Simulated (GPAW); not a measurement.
The system is Si.

```
Si
1.0
     2.62054    0.00000    0.00000
    -1.31027    2.26946    0.00000
     0.00000    0.00000    2.46635
Si
1
Direct
  0.00000 0.00000 0.00000
```

This isn't the form of Si at room conditions, which is diamond.

```yaml
Program: GPAW 26.7.0
Task: relaxation of cell and atoms
Functional: RPBE
Potentials_or_basis: the program's PAW data sets (release 1.2.1) made for this functional
Cutoff: 600 eV
Basis: pw
k_mesh: 12 × 12 × 11
Occupations: fermi-dirac, width 0.05 eV
Spin: no spin polarisation
```

At the start: pressure 5.1 GPa; volume 14.67 Å³/atom.

Where does the relaxation end?

Over 9 steps the energy falls by 11.5 meV/atom and the volume is 15.32 Å³/atom (+4.5 %); space group P6/mmm (No. 191, to 0.05 Å).

The path:
| step | energy change (eV) | largest force (eV/Å) | pressure (GPa) | volume (Å³) |
| --- | --- | --- | --- | --- |
| 1 | 0.0000 | 0.0000 | 5.10 | 14.67 |
| 2 | -0.0065 | 0.0000 | 3.31 | 14.87 |
| 3 | -0.0114 | 0.0000 | 0.57 | 15.22 |
| 4 | -0.0092 | 0.0000 | -2.03 | 15.61 |
| 5 | -0.0095 | 0.0000 | -1.89 | 15.59 |
| 6 | -0.0102 | 0.0000 | -1.60 | 15.54 |
| 7 | -0.0108 | 0.0000 | -1.19 | 15.48 |
| 8 | -0.0114 | 0.0000 | -0.68 | 15.41 |
| 9 | -0.0115 | 0.0000 | -0.10 | 15.32 |

Final structure:
```
Si
1.0
     2.65021    0.00000    0.00000
    -1.32511    2.29515    0.00000
     0.00000    0.00000    2.51894
Si
1
Direct
  0.00000 0.00000 0.00000
```

Caveat: the real-space grid changes only in steps as the cell moves.

The RPBE cell relaxation behind this took 45 s on one thread of Arm Neoverse V2. The host was shared with other jobs.
